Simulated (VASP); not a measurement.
A calculation with VASP 6.6.1 of MnRh (native input, structure from a POSCAR):

The input INCAR:

```
PREC = Accurate
ENCUT = 550
EDIFF = 1E-7
ISMEAR = 0
SIGMA = 0.02
LREAL = False
LASPH = True
NELM = 100
ALGO = Fast
ISIF = 2
LWAVE = False
LCHARG = True
ISPIN = 2
MAGMOM = 0.6 4
LORBIT = 11
LMAXMIX = 4
GGA = PE
LELF = True
LVHAR = True
NBANDS = 19
```

File KPOINTS:

```
Automatic mesh
0
Gamma
  9 9 9
```

File POSCAR:

```
MnRh
1.0
    3.0440000000      0.0000000000      0.0000000000
    0.0000000000      3.0440000000      0.0000000000
    0.0000000000      0.0000000000      3.0440000000
Rh Mn
1 1
Cartesian
    1.5220000000      1.5220000000      1.5220000000
    0.0000000000      0.0000000000      0.0000000000
```

Potentials or basis: VASP PAW PBE potentials, release 64 (Rh_GW, Mn_GW).

Command:

```bash
$ cat potpaw_PBE.64/Rh_GW/POTCAR potpaw_PBE.64/Mn_GW/POTCAR > POTCAR
$ mpirun -np 1 vasp_std > vasp.out
```

**Question.** Write the same calculation in another form: ASE script, structure typed inline.

**Answer.** As run:

run.py

```python
from ase import Atoms
from ase.calculators.vasp import Vasp
from ase.dft.bandgap import bandgap

atoms = Atoms(
    ['Rh', 'Mn'],
    cell=[[3.044, 0.0, 0.0], [0.0, 3.044, 0.0], [0.0, 0.0, 3.044]],
    scaled_positions=[[0.5, 0.5, 0.5], [0.0, 0.0, 0.0]],
    pbc=True,
)
atoms.set_initial_magnetic_moments([0.6, 4.0])
calc = Vasp(
    directory='calc',
    xc='pbe',
    pp='PBE',
    setups={'base': 'minimal', 'Rh': '_GW', 'Mn': '_GW'},
    prec='Accurate',
    encut=550,
    ediff=1e-07,
    ismear=0,
    sigma=0.02,
    lreal=False,
    lasph=True,
    nelm=120,
    algo='Fast',
    isif=2,
    lwave=False,
    lcharg=True,
    ispin=2,
    lorbit=11,
    lmaxmix=4,
    lelf=True,
    lvhar=True,
    kpts=[9, 9, 9],
    gamma=True,
)
atoms.calc = calc

print('energy (eV):', atoms.get_potential_energy())
print('free energy (eV):', atoms.get_potential_energy(force_consistent=True))
print('forces (eV/A):')
print(atoms.get_forces())
print('stress (eV/A^3, Voigt):', atoms.get_stress())
print('Fermi level (eV):', calc.get_fermi_level())
print('moment (muB):', atoms.get_magnetic_moment())
print('site moments (muB):', atoms.get_magnetic_moments())
gap, top, bottom = bandgap(calc)
print('band gap (eV):', gap, 'from (spin, k, band)', top, 'to', bottom)
```

Potentials or basis: VASP PAW PBE potentials, release 64 (Rh_GW, Mn_GW).

Launch:

```console
$ python run.py
```

Both were run:

|  | native input, structure from a POSCAR | ASE script, structure typed inline |
| --- | --- | --- |
| Pressure | -2.8 GPa | -2.8 GPa |
| Band gap on the k mesh | none (metal or under the smearing width) | none (metal or under the smearing width) |
| Net moment | 4.10 μB per cell | 4.10 μB per cell |
| Site moments | Rh +0.48; Mn +3.50 μB | Rh +0.48; Mn +3.50 μB |
| Valence electrons inside the program's atomic spheres | Rh 8.98; Mn 5.92 | Rh 8.98; Mn 5.92 |

Keys that steer only the numerical path or the files written may differ.

Run times: two timed runs behind this (PBE single point; inputs of 2 atoms) took 31 s of wall time each, on one MPI rank of Intel Xeon Platinum 8488C (Sapphire Rapids). The hosts were shared with other jobs.
